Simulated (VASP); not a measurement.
# InAs (P6_3mc) in VASP: settings compared

One crystal, InAs, is run at these levels: rev-vdW-DF2, vdW-DF-cx; tasks: relaxation of cell and atoms.

Everything below comes from runs of VASP 6.6.1. Logs are shortened: lines on timing, memory, paths and dates and some standing lists are left out, and cuts for length are marked.

## 1. The crystal as given

The structure is hexagonal, space group P6_3mc (No. 186). The conventional cell has a = 4.311 Å, b = 4.311 Å, c = 7.089 Å, α = 90.00°, β = 90.00°, γ = 120.00°. Around In (site symmetry 3m) lie 4 As at 2.64 to 2.65 Å. As (site symmetry 3m) is surrounded by 4 In at 2.64 to 2.65 Å.

Measurements of this composition are mostly on another form, of space group No. 216.

## 2. Relaxation of cell and atoms, rev-vdW-DF2

Contents of INCAR:

```
SYSTEM = InAs
AGGAC = 0.0
ALGO = Normal
EDIFF = 1E-7
EDIFFG = -0.02
ENCUT = 600
GGA = MK
IBRION = 2
ISIF = 3
ISMEAR = -1
LASPH = .True.
LCHARG = .False.
LREAL = .False.
LUSE_VDW = .True.
LWAVE = .False.
NELM = 80
NSW = 40
PARAM1 = 0.1234
PARAM2 = 0.711357
PREC = Accurate
SIGMA = 0.05
ZAB_VDW = -1.8867
```

Contents of KPOINTS:

```
k-points
0
Gamma
  7 7 4
  0 0 0
```

Contents of POSCAR:

```
InAs
1.0
    4.3113997005      0.0000000000      0.0000000000
   -2.1556998503      3.7337816665      0.0000000000
    0.0000000000      0.0000000000      7.0887855800
In As
2 2
Direct
    0.3333333333      0.6666666667      0.0005881400
    0.6666666667      0.3333333333      0.5005881400
    0.3333333333      0.6666666667      0.3749118600
    0.6666666667      0.3333333333      0.8749118600
```

Potentials or basis: VASP PAW PBE potentials, release 64 (In_d, As).

On the command line:

```console
cat potpaw_PBE.64/In_d/POTCAR potpaw_PBE.64/As/POTCAR > POTCAR
mpirun -np 1 vasp_std > vasp.out
```

OUTCAR:

```text
SYSTEM = InAs
   EDIFF = 1E-7
   EDIFFG = -0.02
   ENCUT = 600
   GGA = MK
   IBRION = 2
   ISIF = 3
   ISMEAR = -1
   LASPH = .True.
   LREAL = .False.
   NELM = 80
   NSW = 40
   PREC = Accurate

 ion  position               nearest neighbor table
   1  0.333  0.667  0.001-   4 2.64   4 2.64   4 2.64   3 2.65
   2  0.667  0.333  0.501-   3 2.64   3 2.64   3 2.64   4 2.65
   3  0.333  0.667  0.375-   2 2.64   2 2.64   2 2.64   1 2.65
   4  0.667  0.333  0.875-   1 2.64   1 2.64   1 2.64   2 2.65

  LATTYP: Found a hexagonal cell.
 ALAT       =     4.3113997005
 C/A-ratio  =     1.6441958697

  Lattice vectors:

 A1 = (   4.3113997005,   0.0000000000,   0.0000000000)
 A2 = (  -2.1556998503,   3.7337816665,   0.0000000000)
 A3 = (   0.0000000000,   0.0000000000,   7.0887855800)

Analysis of symmetry for initial positions (statically):
=====================================================================
 Subroutine PRICEL returns:
 Original cell was already a primitive cell.

 Routine SETGRP: Setting up the symmetry group for a
 hexagonal supercell.

 Subroutine GETGRP returns: Found 12 space group operations
 (whereof  6 operations were pure point group operations)
 out of a pool of 24 trial point group operations.

The static configuration has the point symmetry C_3v.
 The point group associated with its full space group is C_6v.

Analysis of symmetry for dynamics (positions and initial velocities):
=====================================================================
 Subroutine PRICEL returns:
 Original cell was already a primitive cell.

 Routine SETGRP: Setting up the symmetry group for a
 hexagonal supercell.

 Subroutine GETGRP returns: Found 12 space group operations
 (whereof  6 operations were pure point group operations)
 out of a pool of 24 trial point group operations.

The dynamic configuration has the point symmetry C_3v.
 The point group associated with its full space group is C_6v.

 Subroutine INISYM returns: Found 12 space group operations
 (whereof  6 operations are pure point group operations),
 and found     1 'primitive' translations

----------------------------------------------------------------------------------------

                                     Primitive cell

  volume of cell :     114.1140

  direct lattice vectors                    reciprocal lattice vectors
     4.311399700  0.000000000  0.000000000     0.231943236  0.133912490  0.000000000
    -2.155699850  3.733781667  0.000000000     0.000000000  0.267824980  0.000000000
     0.000000000  0.000000000  7.088785580     0.000000000  0.000000000  0.141067887

  length of vectors
     4.311399700  4.311399701  7.088785580     0.267824980  0.267824980  0.141067887

  position of ions in fractional coordinates (direct lattice)
     0.333333333  0.666666667  0.000588140
     0.666666667  0.333333333  0.500588140
     0.333333333  0.666666667  0.374911860
     0.666666667  0.333333333  0.874911860

  ion indices of the primitive-cell ions
   primitive index   ion index
                 1           1
                 2           2
                 3           3
                 4           4

----------------------------------------------------------------------------------------

 KPOINTS: k-points

Automatic generation of k-mesh.
 Grid dimensions read from file:
 generate k-points for:    7    7    4

 Generating k-lattice:

  Cartesian coordinates                     Fractional coordinates (reciprocal lattice)
     0.033134748  0.019130356  0.000000000     0.142857143 -0.000000000  0.000000000
     0.000000000  0.038260711  0.000000000     0.000000000  0.142857143  0.000000000
     0.000000000  0.000000000  0.035266972     0.000000000  0.000000000  0.250000000

  Length of vectors
     0.038260711  0.038260711  0.035266972

  Shift w.r.t. Gamma in fractional coordinates (k-lattice)
     0.000000000  0.000000000  0.000000000

 Subroutine IBZKPT returns following result:
 ===========================================

 Found     24 irreducible k-points:

 Following reciprocal coordinates:
            Coordinates               Weight
  0.000000  0.000000  0.000000      1.000000
  0.142857 -0.000000  0.000000      6.000000
  0.285714 -0.000000  0.000000      6.000000
  0.428571  0.000000  0.000000      6.000000
  0.142857  0.142857  0.000000      6.000000
  0.285714  0.142857  0.000000     12.000000
[... 16 lines left out ...]
  0.428571  0.142857  0.500000      6.000000
  0.285714  0.285714  0.500000      6.000000
   k-points           NKPTS =     24   k-points in BZ     NKDIM =     24   number of bands    NBANDS=     22
   number of dos      NEDOS =    301   number of ions     NIONS =      4
   total plane-waves  NPLWV =  77760
   dimension x,y,z NGX =    36 NGY =   36 NGZ =   60
   dimension x,y,z NGXF=    72 NGYF=   72 NGZF=  120
   ions per type =               2   2
   NGX,Y,Z   is equivalent  to a cutoff of  13.88, 13.88, 14.07 a.u.
   NGXF,Y,Z  is equivalent  to a cutoff of  27.76, 27.76, 28.14 a.u.
 SYSTEM =  InAs
   PREC   = accura    normal or accurate (medium, high low for compatibility)
   ISTART =      0    job   : 0-new  1-cont  2-samecut
   ICHARG =      2    charge: 1-file 2-atom 10-const
   ISPIN  =      1    spin polarized calculation?
   LNONCOLLINEAR =      F non collinear calculations
   LSORBIT =      F    spin-orbit coupling
   LASPH  =      T    aspherical Exc in radial PAW
   ENCUT  =  600.0 eV  44.10 Ry    6.64 a.u.   8.61  8.61 14.16*2*pi/ulx,y,z
   NELM   =     80;   NELMIN=  2; NELMDL= -5     # of ELM steps
   EDIFF  = 0.1E-06   stopping-criterion for ELM
   LREAL  =      F    real-space projection
   EDIFFG = -.2E-01   stopping-criterion for IOM
   NSW    =     40    number of steps for IOM
   IBRION =      2    ionic relax: 0-MD 1-quasi-New 2-CG
   NFREE  =      1    steps in history (QN), initial steepest desc. (CG)
   ISIF   =      3    stress and relaxation
   ISYM   =      2    0-nonsym 1-usesym 2-fastsym
   POTIM  = 0.5000    time-step for ionic-motion
   TEBEG  =    0.0;   TEEND  =   0.0 temperature during run
   PSTRESS=    0.0 pullay stress
   NELECT =      36.0000    total number of electrons
   NUPDOWN=      -1.0000    fix difference up-down
   EMIN   =  10.00;   EMAX   =-10.00  energy-range for DOS
   EFERMI =   0.00;   METHOD = LEGACY
   ISMEAR =    -1;   SIGMA  =   0.05  broadening in eV -4-tet -1-fermi 0-gaus
   EFERMI_NEDOS =   21; number of points for ismear=-14 and -15
   IALGO  =     38    algorithm
   IMIX   =      4    mixing-type and parameters
     AMIX     =   0.40;   BMIX     =  1.00
     AMIX_MAG =   1.60;   BMIX_MAG =  1.00
  volume/ion in A,a.u.               =      28.53       192.52
  Fermi-wavevector in a.u.,A,eV,Ry     =   1.114455  2.106015 16.898580  1.242011
  Thomas-Fermi vector in A             =   2.251050
   LORBIT       =      0    0 simple, 1 ext, 2 COOP (PROOUT), +10 PAW based schemes
   GGA     = MK    functional components
   LHFCALC =     F    Hartree Fock is set to
   AEXX    =    0.0000 exact exchange contribution
   IVDW_NL    =     1    kernel type
   BPARAM     = 6.3000
   IVDW    =     0    specifies the selected vdW correction
   LEPSILON=     F    determine dielectric tensor
   LRPA    =     F    only Hartree local field effects (RPA)
 conjugate gradient relaxation of ions
 non-spin polarized calculation
  energy-cutoff  :      600.00
  volume of cell :      114.11
 maximum number of plane-waves:      3841
 NGX is ok and might be reduce to    36
   NGX = 17   NGY = 17   NGZ = 29

--------------------------------------- Ionic step        1  -------------------------------------------

 number of electron      35.9999994 magnetization

 Free energy of the ion-electron system (eV)
  ---------------------------------------------------
  ext. energy  EPLUGINS =         0.00000000
  ---------------------------------------------------
  free energy    TOTEN  =        -7.01783558 eV

  energy without entropy =       -7.01664169  energy(sigma->0) =       -7.01723864

------------------------ aborting loop because EDIFF is reached ----------------------------------------

  FORCE on cell =-STRESS in cart. coord.  units (eV):
  Direction    XX          YY          ZZ          XY          YZ          ZX
  --------------------------------------------------------------------------------------
  -------------------------------------------------------------------------------------
  Total        0.7644090      0.7644090      0.7831558     -0.0000000     -0.0000000     -0.0000000
  in kB       10.7324114     10.7324114     10.9956201     -0.0000000     -0.0000000     -0.0000000
  external PRESSURE =      10.8201477 kB  Pullay stress =       0.0000000 kB

 VOLUME and BASIS-vectors are now :
 -----------------------------------------------------------------------------
  energy-cutoff  :      600.00
  volume of cell :      114.11
      direct lattice vectors                 reciprocal lattice vectors
     4.311399700  0.000000000  0.000000000     0.231943236  0.133912490  0.000000000
    -2.155699850  3.733781667  0.000000000     0.000000000  0.267824980  0.000000000
     0.000000000  0.000000000  7.088785580     0.000000000  0.000000000  0.141067887

 POSITION                                       TOTAL-FORCE (eV/Angst)
 -----------------------------------------------------------------------------------
     -0.00000      2.48919      0.00417         0.000000      0.000000      0.015751
      2.15570      1.24459      3.54856        -0.000000     -0.000000      0.015751
     -0.00000      2.48919      2.65767         0.000000     -0.000000     -0.015751
      2.15570      1.24459      6.20206        -0.000000      0.000000     -0.015751
 -----------------------------------------------------------------------------------
    total drift:                               -0.000000      0.000000      0.000692

  FREE ENERGIE OF THE ION-ELECTRON SYSTEM (eV)
  ---------------------------------------------------
  free  energy   TOTEN  =        -7.0178355846 eV
[... 28 lines left out ...]
 POSITION                                       TOTAL-FORCE (eV/Angst)
 -----------------------------------------------------------------------------------
     -0.00000      2.51214      0.00498         0.000000     -0.000000      0.000459
      2.17557      1.25607      3.58285        -0.000000     -0.000000      0.000459
     -0.00000      2.51214      2.68201         0.000000      0.000000     -0.000459
      2.17557      1.25607      6.25988         0.000000      0.000000     -0.000459
 -----------------------------------------------------------------------------------
    total drift:                               -0.000000      0.000000     -0.000446

  FREE ENERGIE OF THE ION-ELECTRON SYSTEM (eV)
  ---------------------------------------------------
  free  energy   TOTEN  =        -7.0245656027 eV

  energy  without entropy=       -7.0233364652  energy(sigma->0) =       -7.02395103

Total vdW correction in eV:      6.5482581

--------------------------------------- Ionic step        3  -------------------------------------------

 number of electron      35.9999997 magnetization

 Free energy of the ion-electron system (eV)
  ---------------------------------------------------
  ext. energy  EPLUGINS =         0.00000000
  ---------------------------------------------------
  free energy    TOTEN  =        -7.02558740 eV

  energy without entropy =       -7.02436805  energy(sigma->0) =       -7.02497773

 E-fermi :   3.9832     XC(G=0):  -8.9847

 val. band max:        3.9610046531   @ k =   0.0000   0.0000   0.0000
 cond. band min:       4.5061763723   @ k =   0.0000   0.0000   0.0000
 fundamental gap:      0.5451717192
 Fermi energy:         3.9832100377

 k-point     1 :       0.0000    0.0000    0.0000
  band No.  band energies     occupation
      1     -10.5017      2.00000
      2     -10.4024      2.00000
      3     -10.3977      2.00000
      4     -10.3977      2.00000
      5     -10.3811      2.00000
      6     -10.3811      2.00000
[... 14 lines left out ...]
     21       7.6343      0.00000
     22       7.6343      0.00000

 k-point     2 :       0.1429   -0.0000    0.0000
  band No.  band energies     occupation
      1     -10.5113      2.00000
      2     -10.4192      2.00000
      3     -10.3960      2.00000
      4     -10.3914      2.00000
      5     -10.3732      2.00000
      6     -10.3731      2.00000
[... 577 lines left out ...]
 VOLUME and BASIS-vectors are now :
 -----------------------------------------------------------------------------
  energy-cutoff  :      600.00
  volume of cell :      116.45
      direct lattice vectors                 reciprocal lattice vectors
     4.340412841 -0.000000000 -0.000000000     0.230392831  0.133017363  0.000000000
    -2.170206420  3.758907783  0.000000000     0.000000000  0.266034725  0.000000000
     0.000000000 -0.000000000  7.137658772     0.000000000  0.000000000  0.140101962

 POSITION                                       TOTAL-FORCE (eV/Angst)
 -----------------------------------------------------------------------------------
     -0.00000      2.50594      0.00476        -0.000000     -0.000000      0.004695
      2.17021      1.25297      3.57359         0.000000     -0.000000      0.004695
     -0.00000      2.50594      2.67543         0.000000      0.000000     -0.004695
      2.17021      1.25297      6.24426        -0.000000      0.000000     -0.004695
 -----------------------------------------------------------------------------------
    total drift:                               -0.000000      0.000000      0.000654

  FREE ENERGIE OF THE ION-ELECTRON SYSTEM (eV)
  ---------------------------------------------------
  free  energy   TOTEN  =        -7.0255874016 eV

  energy  without entropy=       -7.0243680500  energy(sigma->0) =       -7.02497773

Total vdW correction in eV:      6.5339568

 reached required accuracy - stopping structural energy minimisation
```

Run time: 7 min. Hardware: 1 thread of Intel Xeon Platinum 8488C (Sapphire Rapids), shared host; peak memory 0.68 GiB.

What came out:

- Free energy: -7.0256 eV
- Relaxed volume: 29.11 Å³/atom
- Relaxed cell: a = 4.340 Å, b = 4.340 Å, c = 7.138 Å, α = 90.00°, β = 90.00°, γ = 120.00°
- Space group after relaxing (to 0.05 Å): P6_3mc (No. 186)
- Energy gained by relaxing: 1.9 meV/atom
- Ionic steps: 3
- Pressure after relaxing: 0.0 GPa
- Largest force after relaxing: 0.005 eV/Å
- Band gap on the k mesh: none (metal or under the smearing width)

Forces in eV/Å, atoms in the order of the input:
```
In   0.000  0.000  0.005
In   0.000  0.000  0.005
As   0.000  0.000 -0.005
As   0.000  0.000 -0.005
```

The path:
| step | energy change (eV) | largest force (eV/Å) | pressure (GPa) | volume (Å³) |
| --- | --- | --- | --- | --- |
| 1 | 0.0000 | 0.0158 | 1.08 | 114.11 |
| 2 | -0.0067 | 0.0005 | -0.37 | 117.33 |
| 3 | -0.0078 | 0.0047 | 0.00 | 116.45 |

Final structure:
```cif
data_structure
_symmetry_space_group_name_H-M 'P 1'
_symmetry_Int_Tables_number 1
_cell_length_a 4.3404
_cell_length_b 4.3404
_cell_length_c 7.1377
_cell_angle_alpha 90.000
_cell_angle_beta 90.000
_cell_angle_gamma 120.000
_cell_volume 116.45
loop_
_atom_site_label
_atom_site_type_symbol
_atom_site_fract_x
_atom_site_fract_y
_atom_site_fract_z
_atom_site_occupancy
In1 In 0.33333 0.66667 0.00067 1
In2 In 0.66667 0.33333 0.50067 1
As1 As 0.33333 0.66667 0.37483 1
As2 As 0.66667 0.33333 0.87483 1
```

Caveat: the PAW data sets were made with another functional, which shifts forces and pressure a little; this crystal is a semiconductor, whose small gap the functional closes, so the metal is an error of the method.

(Continued in part 2 of 2.)
